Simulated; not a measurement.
# KYO2: a two-dimensional strain map

Aim: for KYO2, map the energy over biaxial and axial strain.

Method: DFT LDA, scalar-relativistic, plane waves, PAW.

### 1 Starting point

Symmetry: R-3m, No. 166, trigonal system. Conventional cell: a = 3.456 Å, b = 3.456 Å, c = 18.582 Å, α = 90.00°, β = 90.00°, γ = 120.00°. Around K (site symmetry -3m) lie 6 O at 2.79 Å. Around Y (site symmetry -3m) lie 6 O at 2.30 Å. O (site symmetry 3m) has 3 Y at 2.30 Å and 3 K at 2.79 Å as nearest neighbours.

Coordinates:

```cif
data_structure
_symmetry_space_group_name_H-M 'R-3m:H'
_symmetry_Int_Tables_number 166
_cell_length_a 3.4565
_cell_length_b 3.4565
_cell_length_c 18.5823
_cell_angle_alpha 90.000
_cell_angle_beta 90.000
_cell_angle_gamma 120.000
_cell_volume 192.27
loop_
_atom_site_label
_atom_site_type_symbol
_atom_site_symmetry_multiplicity
_atom_site_Wyckoff_symbol
_atom_site_fract_x
_atom_site_fract_y
_atom_site_fract_z
_atom_site_occupancy
K1 K 3 a 0.00000 0.00000 0.00000 1
Y1 Y 3 b 0.66667 0.33333 0.83333 1
O1 O 6 c 0.33333 0.66667 0.89539 1
```

The structure comes from the Materials Project (structure only).

### 2 Probe: one point at the start

Contents of input.yaml:

```yaml
crystal:
  lattice:
    - [1.7282479152, 0.9978043991, 6.1940956399]
    - [-1.7282479152, 0.9978043991, 6.1940956399]
    - [0.0, -1.9956087982, 6.1940956399]
  atoms:
    - { symbol: K, position: [0.0, 0.0, 0.0] }
    - { symbol: "Y", position: [0.5, 0.5, 0.5] }
    - { symbol: O, position: [0.22872689, 0.22872689, 0.22872689] }
    - { symbol: O, position: [0.77127311, 0.77127311, 0.77127311] }
basis:
  ecutwfc: 420
kpoints:
  mp_grid: { grid: [6, 6, 6] }
hamiltonian:
  xc: lda
scf:
  occupations: { method: gaussian, width: 0.1 }
output:
  forces: true
  stress: true
  eigenvalues: true
```

What it wrote (excerpt; [...] marks lines left out):

```text
Warning: RAYON_NUM_THREADS=1 ignored (pool sized by the plan → 1); use --threads N
[...]
Pseudopotentials: kind: paw
Pseudopotential: K, paw, valence charge 9, recommended cutoff 420 eV (normal), K.paw
Pseudopotential: Y, paw, valence charge 11, recommended cutoff 420 eV (normal), Y.paw
Pseudopotential: O, paw, valence charge 6, recommended cutoff 420 eV (normal), O.paw
Functional definition: SPW92
[...]
Crystal: 4 atoms, lattice volume = 64.089 Å³
Basis set: ecut = 420 eV, 1245 PW (Γ), FFT grids on a1−a3, a2−a3, a3
Bands: 20, of which v1, the nominal top of the filled ones, is band 16 counted from 1 (15 counted from 0)
Symmetry: 12 space group operations
Space group: R-3m (ITA 166), of the structure as read, at distance tolerance 4.0e-5 Å
k-points: 32 of 216
[...]
SCF iter   1: F=—  HF=-6358.880727 eV  |F-HF|=—  |Δ(HF+E_count)|=         —  Δρ=1.68e-2  dr2=1.74e-1  ethr=1.77e-3  ⟨swp⟩=5.5  Hψ=3141  notcnv=0
[...]
SCF iter   6: F=-6358.839288 eV  HF=-6358.839288 eV  |F-HF|=1.41e-8  |Δ(HF+E_count)|=   3.36e-8  Δρ=7.64e-6  dr2=2.49e-8  ethr=3.13e-10  ⟨swp⟩=5.2  Hψ=2756  notcnv=0
[...]
SCF converged after 6 iterations
Free energy (F): -6358.839288 eV
[...]
E sigma→0 (E₀):  -6358.839288 eV
Fermi energy:    8.770559 eV
[...]
--- Forces (eV/Å), atoms counted from 1 ---
  atom   1  K      0.00000000     0.00000000    -0.00000000
  atom   2  Y     -0.00000000    -0.00000000    -0.00000000
  atom   3  O      0.00000000     0.00000000    -0.20548172
  atom   4  O      0.00000000    -0.00000000     0.20548172
[...]
--- Stress (GPa, compression-positive) ---
       -5.417380       0.000000       0.000000
        0.000000      -5.417380       0.000000
        0.000000       0.000000      -5.297479
  P = ⅓ Tr σ = -5.3774 GPa (-53.774 kbar)
--- Band table (eV; the first three rows and the last of 32) ---
  k-point 0: bands = ["-32.4320", "-21.1488", "-13.0844", "-12.1975", "-12.1975", "-8.3950", "-7.4105", "-4.5420", "-4.4727", "-4.4727", "4.2870", "5.0324", "5.0324", "6.6000", "6.8276", "6.8276", "10.8971", "12.8876", "12.8876", "12.9732"]
[...]
```

It took 2.1 s on 1 thread of an Arm CPU, shared host; peak memory 0.32 GiB.

The cell is taken as given, not relaxed at this level.

### 3 The undisturbed cell

Edit input.yaml of step 2 so:

```diff
@@ -13,3 +13,3 @@
 kpoints:
-  mp_grid: { grid: [6, 6, 6] }
+  mp_grid: { grid: [9, 9, 9] }
 hamiltonian:
@@ -17,3 +17,3 @@
 scf:
-  occupations: { method: gaussian, width: 0.1 }
+  occupations: { method: gaussian, width: 0.05 }
 output:
```

What it wrote (excerpt; [...] marks lines left out):

```text
Warning: RAYON_NUM_THREADS=1 ignored (pool sized by the plan → 1); use --threads N
[...]
[... 5 set-up lines as earlier in the session ...]
[...]
Crystal: 4 atoms, lattice volume = 64.089 Å³
Basis set: ecut = 420 eV, 1245 PW (Γ), FFT grids on a1−a3, a2−a3, a3
Bands: 20, of which v1, the nominal top of the filled ones, is band 16 counted from 1 (15 counted from 0)
[... 2 set-up lines as earlier in the session ...]
k-points: 85 of 729
[...]
SCF iter   1: F=—  HF=-6358.881332 eV  |F-HF|=—  |Δ(HF+E_count)|=         —  Δρ=1.68e-2  dr2=1.75e-1  ethr=1.77e-3  ⟨swp⟩=6.2  Hψ=8730  notcnv=0
[...]
SCF iter   6: F=-6358.839449 eV  HF=-6358.839449 eV  |F-HF|=6.01e-9  |Δ(HF+E_count)|=   3.01e-8  Δρ=7.15e-6  dr2=1.58e-8  ethr=3.13e-10  ⟨swp⟩=5.1  Hψ=7216  notcnv=0
[...]
SCF converged after 6 iterations
Free energy (F): -6358.839449 eV
[...]
E sigma→0 (E₀):  -6358.839449 eV
Fermi energy:    8.797118 eV
[...]
--- Forces (eV/Å), atoms counted from 1 ---
  atom   1  K     -0.00000000     0.00000000     0.00000000
  atom   2  Y     -0.00000000     0.00000000    -0.00000000
  atom   3  O      0.00000000     0.00000000    -0.20540646
  atom   4  O      0.00000000    -0.00000000     0.20540646
[...]
--- Stress (GPa, compression-positive) ---
       -5.418924       0.000000       0.000000
        0.000000      -5.418924       0.000000
        0.000000       0.000000      -5.295350
  P = ⅓ Tr σ = -5.3777 GPa (-53.777 kbar)
--- Band table (eV; the first three rows and the last of 85) ---
  k-point 0: bands = ["-32.4320", "-21.1487", "-13.0844", "-12.1975", "-12.1975", "-8.3953", "-7.4107", "-4.5419", "-4.4726", "-4.4726", "4.2869", "5.0322", "5.0322", "6.5998", "6.8273", "6.8273", "10.8971", "12.8875", "12.8875", "12.9733"]
[...]
```

It took 5 s on 1 thread of an Arm CPU, shared host; peak memory 0.37 GiB.

Reference values: F = -6358.8394 eV; pressure -5.38 GPa; largest force 0.205 eV/Å; gap on the mesh 3.94 eV.

### 4 Setting up a two-dimensional strain map

The cell is strained by p along both x and y and by q along z, with fractional coordinates fixed.

### 5 Point p = -0.050, q = -0.050

Edit input.yaml of step 3 so:

```diff
@@ -2,5 +2,5 @@
   lattice:
-    - [1.7282479152, 0.9978043991, 6.1940956399]
-    - [-1.7282479152, 0.9978043991, 6.1940956399]
-    - [0.0, -1.9956087982, 6.1940956399]
+    - [1.6418355195, 0.9479141791, 5.8843908579]
+    - [-1.6418355195, 0.9479141791, 5.8843908579]
+    - [0.0, -1.8958283583, 5.8843908579]
   atoms:
```

What it wrote (excerpt; [...] marks lines left out):

```text
Warning: RAYON_NUM_THREADS=1 ignored (pool sized by the plan → 1); use --threads N
[...]
[... 5 set-up lines as earlier in the session ...]
[...]
Crystal: 4 atoms, lattice volume = 54.948 Å³
Basis set: ecut = 420 eV, 1087 PW (Γ), FFT grids on a1−a3, a2−a3, a3
Bands: 20, of which v1, the nominal top of the filled ones, is band 16 counted from 1 (15 counted from 0)
[... 1 set-up line as earlier in the session ...]
Space group: R-3m (ITA 166), of the structure as read, at distance tolerance 3.8e-5 Å
k-points: 85 of 729
[...]
SCF iter   1: F=—  HF=-6358.675666 eV  |F-HF|=—  |Δ(HF+E_count)|=         —  Δρ=1.75e-2  dr2=1.55e-1  ethr=1.77e-3  ⟨swp⟩=6.3  Hψ=8990  notcnv=0
[...]
SCF iter   6: F=-6358.636064 eV  HF=-6358.636064 eV  |F-HF|=5.51e-8  |Δ(HF+E_count)|=   3.65e-7  Δρ=1.52e-5  dr2=8.52e-8  ethr=3.13e-10  ⟨swp⟩=6.1  Hψ=8079  notcnv=0
[...]
SCF converged after 6 iterations
Free energy (F): -6358.636064 eV
[...]
E sigma→0 (E₀):  -6358.636064 eV
Fermi energy:    10.627440 eV
[...]
--- Forces (eV/Å), atoms counted from 1 ---
  atom   1  K      0.00000000    -0.00000000    -0.00000000
  atom   2  Y     -0.00000000     0.00000000     0.00000000
  atom   3  O      0.00000000    -0.00000000     1.03467943
  atom   4  O      0.00000000     0.00000000    -1.03467943
[...]
--- Stress (GPa, compression-positive) ---
       16.701648       0.000000       0.000000
        0.000000      16.701648       0.000000
        0.000000       0.000000      12.402729
  P = ⅓ Tr σ = 15.2687 GPa (152.687 kbar)
--- Band table (eV; the first three rows and the last of 85) ---
  k-point 0: bands = ["-29.8713", "-19.1557", "-11.1203", "-9.5513", "-9.5513", "-6.8482", "-5.2838", "-2.3962", "-2.2626", "-2.2626", "5.6929", "6.4191", "6.4191", "8.3469", "8.6470", "8.6470", "13.6698", "15.2125", "15.2388", "15.2388"]
[...]
```

Wall time 4.3 s (1 thread of an Arm CPU, shared host); peak memory 0.35 GiB.

### 6 Point p = -0.050, q = 0.000

Edit input.yaml of step 5 so:

```diff
@@ -2,5 +2,5 @@
   lattice:
-    - [1.6418355195, 0.9479141791, 5.8843908579]
-    - [-1.6418355195, 0.9479141791, 5.8843908579]
-    - [0.0, -1.8958283583, 5.8843908579]
+    - [1.6418355195, 0.9479141791, 6.1940956399]
+    - [-1.6418355195, 0.9479141791, 6.1940956399]
+    - [0.0, -1.8958283583, 6.1940956399]
   atoms:
```

What it wrote (excerpt; [...] marks lines left out):

```text
Warning: RAYON_NUM_THREADS=1 ignored (pool sized by the plan → 1); use --threads N
[...]
[... 5 set-up lines as earlier in the session ...]
[...]
Crystal: 4 atoms, lattice volume = 57.840 Å³
Basis set: ecut = 420 eV, 1155 PW (Γ), FFT grids on a1−a3, a2−a3, a3
Bands: 20, of which v1, the nominal top of the filled ones, is band 16 counted from 1 (15 counted from 0)
[... 1 set-up line as earlier in the session ...]
Space group: R-3m (ITA 166), of the structure as read, at distance tolerance 3.9e-5 Å
k-points: 85 of 729
[...]
SCF iter   1: F=—  HF=-6358.793925 eV  |F-HF|=—  |Δ(HF+E_count)|=         —  Δρ=1.74e-2  dr2=1.64e-1  ethr=1.77e-3  ⟨swp⟩=6.3  Hψ=8944  notcnv=0
[...]
SCF iter   7: F=-6358.752522 eV  HF=-6358.752522 eV  |F-HF|=1.36e-9  |Δ(HF+E_count)|=   2.27e-8  Δρ=5.31e-6  dr2=6.11e-9  ethr=3.13e-10  ⟨swp⟩=4.2  Hψ=5751  notcnv=0
[...]
SCF converged after 7 iterations
Free energy (F): -6358.752522 eV
[...]
E sigma→0 (E₀):  -6358.752522 eV
Fermi energy:    10.020159 eV
[...]
--- Forces (eV/Å), atoms counted from 1 ---
  atom   1  K      0.00000000     0.00000000     0.00000000
  atom   2  Y      0.00000000     0.00000000     0.00000000
  atom   3  O      0.00000000    -0.00000000     0.55813009
  atom   4  O      0.00000000     0.00000000    -0.55813009
[...]
--- Stress (GPa, compression-positive) ---
       11.305587       0.000000       0.000000
        0.000000      11.305587       0.000000
        0.000000       0.000000       0.743143
  P = ⅓ Tr σ = 7.7848 GPa (77.848 kbar)
--- Band table (eV; the first three rows and the last of 85) ---
  k-point 0: bands = ["-30.6658", "-20.0410", "-11.7555", "-10.3307", "-10.3307", "-7.3849", "-5.9629", "-3.2816", "-3.1557", "-3.1557", "5.1507", "6.0895", "6.0895", "7.6441", "8.0568", "8.0568", "12.5780", "14.3619", "14.6092", "14.6092"]
[...]
```

Run time: 4.7 s. Hardware: 1 thread of an Arm CPU, shared host; peak memory 0.36 GiB.

### 7 p = -0.050, q = 0.050

Edit input.yaml of step 6 so:

```diff
@@ -2,5 +2,5 @@
   lattice:
-    - [1.6418355195, 0.9479141791, 6.1940956399]
-    - [-1.6418355195, 0.9479141791, 6.1940956399]
-    - [0.0, -1.8958283583, 6.1940956399]
+    - [1.6418355195, 0.9479141791, 6.5038004219]
+    - [-1.6418355195, 0.9479141791, 6.5038004219]
+    - [0.0, -1.8958283583, 6.5038004219]
   atoms:
```

What it wrote (excerpt; [...] marks lines left out):

```text
Warning: RAYON_NUM_THREADS=1 ignored (pool sized by the plan → 1); use --threads N
[...]
[... 5 set-up lines as earlier in the session ...]
[...]
Crystal: 4 atoms, lattice volume = 60.732 Å³
Basis set: ecut = 420 eV, 1197 PW (Γ), FFT grids on a1−a3, a2−a3, a3
Bands: 20, of which v1, the nominal top of the filled ones, is band 16 counted from 1 (15 counted from 0)
[... 2 set-up lines as earlier in the session ...]
k-points: 85 of 729
[...]
SCF iter   1: F=—  HF=-6358.713008 eV  |F-HF|=—  |Δ(HF+E_count)|=         —  Δρ=1.70e-2  dr2=1.66e-1  ethr=1.77e-3  ⟨swp⟩=6.4  Hψ=8937  notcnv=0
[...]
SCF converged after 7 iterations
Free energy (F): -6358.671640 eV
[...]
E sigma→0 (E₀):  -6358.671640 eV
Fermi energy:    9.468940 eV
[...]
--- Forces (eV/Å), atoms counted from 1 ---
  atom   1  K     -0.00000000     0.00000000     0.00000000
  atom   2  Y     -0.00000000     0.00000000    -0.00000000
  atom   3  O      0.00000000    -0.00000000     0.05797963
  atom   4  O      0.00000000     0.00000000    -0.05797963
[...]
--- Stress (GPa, compression-positive) ---
        7.581015       0.000000       0.000000
        0.000000       7.581015       0.000000
        0.000000       0.000000      -9.467343
  P = ⅓ Tr σ = 1.8982 GPa (18.982 kbar)
--- Band table (eV; the first three rows and the last of 85) ---
  k-point 0: bands = ["-31.4064", "-20.9004", "-12.3367", "-11.0592", "-11.0592", "-7.8409", "-6.5621", "-4.1339", "-4.0229", "-4.0229", "4.6770", "5.8213", "5.8213", "7.0305", "7.5661", "7.5661", "11.5392", "13.6462", "13.9849", "13.9849"]
[...]
```

Wall time 6.2 s (1 thread of an Arm CPU, shared host); peak memory 0.37 GiB.

### 8 p = 0.000, q = -0.050

Edit input.yaml of step 7 so:

```diff
@@ -2,5 +2,5 @@
   lattice:
-    - [1.6418355195, 0.9479141791, 6.5038004219]
-    - [-1.6418355195, 0.9479141791, 6.5038004219]
-    - [0.0, -1.8958283583, 6.5038004219]
+    - [1.7282479152, 0.9978043991, 5.8843908579]
+    - [-1.7282479152, 0.9978043991, 5.8843908579]
+    - [0.0, -1.9956087982, 5.8843908579]
   atoms:
```

What it wrote (excerpt; [...] marks lines left out):

```text
[...]
SCF converged after 6 iterations
Free energy (F): -6358.864059 eV
[...]
E sigma→0 (E₀):  -6358.864059 eV
Fermi energy:    9.349642 eV
[...]
--- Forces (eV/Å), atoms counted from 1 ---
  atom   1  K     -0.00000000     0.00000000     0.00000000
  atom   2  Y      0.00000000     0.00000000    -0.00000000
  atom   3  O      0.00000000     0.00000000     0.17988612
  atom   4  O      0.00000000    -0.00000000    -0.17988612
[...]
--- Stress (GPa, compression-positive) ---
       -2.739655       0.000000       0.000000
        0.000000      -2.739655      -0.000000
        0.000000       0.000000       2.979733
  P = ⅓ Tr σ = -0.8332 GPa (-8.332 kbar)
--- Band table (eV; the first three rows and the last of 85) ---
  k-point 0: bands = ["-31.7079", "-20.3491", "-12.4684", "-11.4849", "-11.4849", "-7.9135", "-6.8229", "-3.7514", "-3.6689", "-3.6689", "4.7926", "5.3549", "5.3549", "7.2450", "7.3788", "7.3788", "11.7925", "13.4430", "13.4430", "13.9205"]
[...]
```

Wall time 4.6 s (1 thread of an Arm CPU, shared host); peak memory 0.36 GiB.

### 9 p = 0.000, q = 0.050

Edit input.yaml of step 8 so:

```diff
@@ -2,5 +2,5 @@
   lattice:
-    - [1.7282479152, 0.9978043991, 5.8843908579]
-    - [-1.7282479152, 0.9978043991, 5.8843908579]
-    - [0.0, -1.9956087982, 5.8843908579]
+    - [1.7282479152, 0.9978043991, 6.5038004219]
+    - [-1.7282479152, 0.9978043991, 6.5038004219]
+    - [0.0, -1.9956087982, 6.5038004219]
   atoms:
```

What it wrote (excerpt; [...] marks lines left out):

```text
Warning: RAYON_NUM_THREADS=1 ignored (pool sized by the plan → 1); use --threads N
[...]
[... 5 set-up lines as earlier in the session ...]
[...]
Crystal: 4 atoms, lattice volume = 67.293 Å³
Basis set: ecut = 420 eV, 1287 PW (Γ), FFT grids on a1−a3, a2−a3, a3
Bands: 20, of which v1, the nominal top of the filled ones, is band 16 counted from 1 (15 counted from 0)
[... 1 set-up line as earlier in the session ...]
Space group: R-3m (ITA 166), of the structure as read, at distance tolerance 4.1e-5 Å
k-points: 85 of 729
[...]
SCF iter   1: F=—  HF=-6358.701046 eV  |F-HF|=—  |Δ(HF+E_count)|=         —  Δρ=1.66e-2  dr2=1.81e-1  ethr=1.77e-3  ⟨swp⟩=6.2  Hψ=8670  notcnv=0
[...]
SCF iter   7: F=-6358.658490 eV  HF=-6358.658490 eV  |F-HF|=1.35e-9  |Δ(HF+E_count)|=   2.23e-8  Δρ=5.84e-6  dr2=8.78e-9  ethr=3.13e-10  ⟨swp⟩=4.0  Hψ=5267  notcnv=0
[...]
SCF converged after 7 iterations
Free energy (F): -6358.658490 eV
[...]
E sigma→0 (E₀):  -6358.658490 eV
Fermi energy:    8.202215 eV
[...]
--- Forces (eV/Å), atoms counted from 1 ---
  atom   1  K     -0.00000000    -0.00000000     0.00000000
  atom   2  Y      0.00000000     0.00000000     0.00000000
  atom   3  O      0.00000000     0.00000000    -0.60438380
  atom   4  O     -0.00000000    -0.00000000     0.60438380
[...]
--- Stress (GPa, compression-positive) ---
       -6.979709       0.000000       0.000000
        0.000000      -6.979709      -0.000000
        0.000000      -0.000000     -12.647767
  P = ⅓ Tr σ = -8.8691 GPa (-88.691 kbar)
--- Band table (eV; the first three rows and the last of 85) ---
  k-point 0: bands = ["-33.1059", "-21.9242", "-13.6512", "-12.8623", "-12.8623", "-8.8067", "-7.9245", "-5.3037", "-5.2532", "-5.2532", "3.8415", "4.7670", "4.7670", "6.0346", "6.3655", "6.3655", "10.0385", "12.1809", "12.3386", "12.3386"]
[...]
```

Run time: 5.9 s. Hardware: 1 thread of an Arm CPU, shared host; peak memory 0.37 GiB.

### 10 At p = 0.050, q = -0.050

Edit input.yaml of step 9 so:

```diff
@@ -2,5 +2,5 @@
   lattice:
-    - [1.7282479152, 0.9978043991, 6.5038004219]
-    - [-1.7282479152, 0.9978043991, 6.5038004219]
-    - [0.0, -1.9956087982, 6.5038004219]
+    - [1.814660311, 1.047694619, 5.8843908579]
+    - [-1.814660311, 1.047694619, 5.8843908579]
+    - [0.0, -2.0953892381, 5.8843908579]
   atoms:
```

What it wrote (excerpt; [...] marks lines left out):

```text
Warning: RAYON_NUM_THREADS=1 ignored (pool sized by the plan → 1); use --threads N
[...]
[... 5 set-up lines as earlier in the session ...]
[...]
Crystal: 4 atoms, lattice volume = 67.125 Å³
Basis set: ecut = 420 eV, 1291 PW (Γ), FFT grids on a1−a3, a2−a3, a3
Bands: 20, of which v1, the nominal top of the filled ones, is band 16 counted from 1 (15 counted from 0)
[... 2 set-up lines as earlier in the session ...]
k-points: 85 of 729
[...]
SCF iter   1: F=—  HF=-6358.543895 eV  |F-HF|=—  |Δ(HF+E_count)|=         —  Δρ=1.66e-2  dr2=1.83e-1  ethr=1.77e-3  ⟨swp⟩=5.7  Hψ=8294  notcnv=0
[...]
SCF iter   6: F=-6358.501605 eV  HF=-6358.501605 eV  |F-HF|=2.48e-8  |Δ(HF+E_count)|=   6.18e-8  Δρ=1.19e-5  dr2=6.22e-8  ethr=3.13e-10  ⟨swp⟩=5.4  Hψ=7620  notcnv=0
[...]
SCF converged after 6 iterations
Free energy (F): -6358.501605 eV
[...]
E sigma→0 (E₀):  -6358.501605 eV
Fermi energy:    8.207927 eV
[...]
--- Forces (eV/Å), atoms counted from 1 ---
  atom   1  K     -0.00000000    -0.00000000    -0.00000000
  atom   2  Y      0.00000000     0.00000000     0.00000000
  atom   3  O     -0.00000000     0.00000000    -0.33607653
  atom   4  O      0.00000000    -0.00000000     0.33607653
[...]
--- Stress (GPa, compression-positive) ---
      -14.774835       0.000000       0.000000
        0.000000     -14.774835      -0.000000
        0.000000      -0.000000      -2.240079
  P = ⅓ Tr σ = -10.5966 GPa (-105.966 kbar)
--- Band table (eV; the first three rows and the last of 85) ---
  k-point 0: bands = ["-33.4085", "-21.4506", "-13.8699", "-13.2123", "-13.2123", "-8.7747", "-7.9964", "-4.9536", "-4.9024", "-4.9024", "4.0567", "4.4712", "4.4712", "6.3110", "6.3137", "6.3137", "10.0828", "11.8451", "11.8451", "12.8896"]
[...]
```

Run time: 5.3 s. Hardware: 1 thread of an Arm CPU, shared host; peak memory 0.37 GiB.

### 11 Point p = 0.050, q = 0.000

Edit input.yaml of step 10 so:

```diff
@@ -2,5 +2,5 @@
   lattice:
-    - [1.814660311, 1.047694619, 5.8843908579]
-    - [-1.814660311, 1.047694619, 5.8843908579]
-    - [0.0, -2.0953892381, 5.8843908579]
+    - [1.814660311, 1.047694619, 6.1940956399]
+    - [-1.814660311, 1.047694619, 6.1940956399]
+    - [0.0, -2.0953892381, 6.1940956399]
   atoms:
```

What it wrote (excerpt; [...] marks lines left out):

```text
[...]
SCF converged after 6 iterations
Free energy (F): -6358.386260 eV
[...]
E sigma→0 (E₀):  -6358.386260 eV
Fermi energy:    7.562040 eV
[...]
--- Forces (eV/Å), atoms counted from 1 ---
  atom   1  K      0.00000000     0.00000000     0.00000000
  atom   2  Y      0.00000000     0.00000000     0.00000000
  atom   3  O      0.00000000     0.00000000    -0.65050756
  atom   4  O     -0.00000000    -0.00000000     0.65050756
[...]
--- Stress (GPa, compression-positive) ---
      -15.734802       0.000000       0.000000
        0.000000     -15.734802      -0.000000
        0.000000      -0.000000      -8.133601
  P = ⅓ Tr σ = -13.2011 GPa (-132.011 kbar)
--- Band table (eV; the first three rows and the last of 85) ---
  k-point 0: bands = ["-34.0703", "-22.1732", "-14.4568", "-13.8668", "-13.8668", "-9.2162", "-8.5202", "-5.6608", "-5.6271", "-5.6271", "3.5847", "4.1576", "4.1576", "5.7183", "5.7974", "5.7974", "9.3262", "11.3482", "11.3482", "11.8959"]
[...]
```

It took 5.8 s on 1 thread of an Arm CPU, shared host; peak memory 0.38 GiB.

### 12 At p = 0.050, q = 0.050

Edit input.yaml of step 11 so:

```diff
@@ -2,5 +2,5 @@
   lattice:
-    - [1.814660311, 1.047694619, 6.1940956399]
-    - [-1.814660311, 1.047694619, 6.1940956399]
-    - [0.0, -2.0953892381, 6.1940956399]
+    - [1.814660311, 1.047694619, 6.5038004219]
+    - [-1.814660311, 1.047694619, 6.5038004219]
+    - [0.0, -2.0953892381, 6.5038004219]
   atoms:
```

What it wrote (excerpt; [...] marks lines left out):

```text
[...]
SCF converged after 7 iterations
Free energy (F): -6358.147151 eV
[...]
E sigma→0 (E₀):  -6358.147151 eV
Fermi energy:    6.989988 eV
[...]
--- Forces (eV/Å), atoms counted from 1 ---
  atom   1  K     -0.00000000    -0.00000000     0.00000000
  atom   2  Y     -0.00000000     0.00000000     0.00000000
  atom   3  O     -0.00000000     0.00000000    -0.97383195
  atom   4  O     -0.00000000    -0.00000000     0.97383195
[...]
--- Stress (GPa, compression-positive) ---
      -15.946818       0.000000       0.000000
        0.000000     -15.946818      -0.000000
        0.000000      -0.000000     -13.466064
  P = ⅓ Tr σ = -15.1199 GPa (-151.199 kbar)
--- Band table (eV; the first three rows and the last of 85) ---
  k-point 0: bands = ["-34.6837", "-22.8746", "-14.9966", "-14.4747", "-14.4747", "-9.5952", "-8.9752", "-6.3440", "-6.3319", "-6.3319", "3.1657", "3.8972", "3.8972", "5.1970", "5.3634", "5.3634", "8.6160", "10.8609", "10.8609", "11.0513"]
[...]
```

Run time: 6.7 s. Hardware: 1 thread of an Arm CPU, shared host; peak memory 0.38 GiB.

(Continued in part 2 of 2.)
